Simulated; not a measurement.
Input of a run:

Contents of input.yaml:

```yaml
crystal:
  lattice:
    - [2.226295638, 1.2853523859, 3.97514957]
    - [-2.226295638, 1.2853523859, 3.97514957]
    - [0.0, -2.5707047718, 3.97514957]
  atoms:
    - { symbol: Bi, position: [0.231409, 0.233971, 0.222253] }
    - { symbol: Sb, position: [0.769872, 0.763992, 0.763337] }
hamiltonian:
  xc: pbe
  pseudopotentials: { kind: paw }
kpoints:
  mp_grid: { grid: [7, 7, 7] }
scf:
  occupations: { method: fermi_dirac, width: 0.05 }
output:
  forces: true
  stress: true
  eigenvalues: true
```

Potentials or basis: built-in PAW.

Launch:

```console
$ dft run input.yaml --threads 2 --pin off --max-ram 5120MiB --backend cpu --events-out ev --progress --plain --runs-dir out
```

(1) What does it give for the pressure?

(2) Estimate the band gap on the k mesh.

(3) Predict the largest force.

Results:

(1) 0.8 GPa.

(2) 0.27 eV, indirect (least direct gap 0.69 eV).

(3) 0.177 eV/Å.

Caveat: odd divisions of the mesh miss points on the zone boundary, where band edges often lie, so the gap on the mesh can be too wide; spin-orbit coupling is left out, which as a rule narrows the gap of such compounds by several tenths of an eV.

Run time: the PBE single point behind this (2 atoms in its input) needed 9.3 s on 2 threads of Arm Neoverse V2, with a peak memory of 0.51 GiB. The host was shared, so the time is rough. The program was a development build.
